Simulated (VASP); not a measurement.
A calculation with VASP 6.6.1 of Sc3InC (ASE script, structure from a P1 CIF):

Contents of run.py:

```python
from ase.calculators.vasp import Vasp
from ase.dft.bandgap import bandgap
from ase.io import read

atoms = read('Sc3InC.cif')
calc = Vasp(
    directory='calc',
    xc='pbe',
    pp='PBE',
    setups='recommended',
    prec='Accurate',
    encut=520,
    ediff=1e-06,
    ismear=0,
    sigma=0.1,
    lreal=False,
    lasph=True,
    nelm=80,
    algo='Normal',
    isif=2,
    lwave=False,
    lcharg=True,
    lelf=True,
    lvhar=True,
    kpts=[6, 6, 6],
    gamma=True,
    nbands=33,
)
atoms.calc = calc

print('energy (eV):', atoms.get_potential_energy())
print('free energy (eV):', atoms.get_potential_energy(force_consistent=True))
print('forces (eV/A):')
print(atoms.get_forces())
print('stress (eV/A^3, Voigt):', atoms.get_stress())
print('Fermi level (eV):', calc.get_fermi_level())
gap, top, bottom = bandgap(calc)
print('band gap (eV):', gap, 'from (spin, k, band)', top, 'to', bottom)
```

The input Sc3InC.cif:

```cif
data_Sc3InC
_cell_length_a 4.55062037
_cell_length_b 4.55062037
_cell_length_c 4.55062037
_cell_angle_alpha 90.00000000
_cell_angle_beta 90.00000000
_cell_angle_gamma 90.00000000
_space_group_name_H-M_alt 'P1'
_space_group_name_Hall 'P 1'
_space_group_IT_number 1
loop_
_space_group_symop_operation_xyz
'x,y,z'
loop_
_atom_site_label
_atom_site_type_symbol
_atom_site_symmetry_multiplicity
_atom_site_Wyckoff_symbol
_atom_site_fract_x
_atom_site_fract_y
_atom_site_fract_z
_atom_site_occupancy
In1 In 1 a 0.0000000000 0.0000000000 0.0000000000 1
Sc1 Sc 1 a 0.5000000000 0.5000000000 0.0000000000 1
Sc2 Sc 1 a 0.0000000000 0.5000000000 0.5000000000 1
Sc3 Sc 1 a 0.5000000000 0.0000000000 0.5000000000 1
C1 C 1 a 0.5000000000 0.5000000000 0.5000000000 1
```

Potentials or basis: VASP PAW PBE potentials, release 64 (In_d, Sc_sv, C).

Command:

```sh
$ python run.py
```

The cell comes from a database or a generator and needn't be the stable form of this composition.

Write the same calculation in another form: native input, structure from a POSCAR.

As run:

Contents of INCAR:

```
SYSTEM = Sc3InC
PREC = Accurate ; ENCUT = 520
EDIFF = 1E-6 ; ISMEAR = 0
SIGMA = 0.1 ; LREAL = .False.
LASPH = .True. ; NELM = 80
ALGO = Normal ; ISIF = 2
LWAVE = .False. ; LCHARG = .False.
GGA = PE
```

The input KPOINTS:

```
Automatic mesh
0
Gamma
  6 6 6
  0 0 0
```

The input POSCAR:

```
Sc3InC
1.0
    4.5506203700      0.0000000000      0.0000000000
    0.0000000000      4.5506203700      0.0000000000
    0.0000000000      0.0000000000      4.5506203700
In Sc C
1 3 1
Cartesian
    0.0000000000      0.0000000000      0.0000000000
    2.2753101850      2.2753101850      0.0000000000
    0.0000000000      2.2753101850      2.2753101850
    2.2753101850      0.0000000000      2.2753101850
    2.2753101850      2.2753101850      2.2753101850
```

Potentials or basis: VASP PAW PBE potentials, release 64 (In_d, Sc_sv, C).

Launch:

```console
$ cat potpaw_PBE.64/In_d/POTCAR potpaw_PBE.64/Sc_sv/POTCAR potpaw_PBE.64/C/POTCAR > POTCAR
$ mpirun -np 1 vasp_std > vasp.out
```

Both were run:

|  | ASE script, structure from a P1 CIF | native input, structure from a POSCAR |
| --- | --- | --- |
| Pressure | 0.4 GPa | 0.4 GPa |
| Band gap on the k mesh | none (metal or under the smearing width) | none (metal or under the smearing width) |

Keys that steer only the numerical path or the files written may differ.

Cost: of two timed runs behind this (PBE single point; inputs of 5 atoms), the shorter took 1.9 min of wall time and the longer 2.4 min, on one MPI rank of AMD EPYC 7571. The hosts were shared with other jobs.
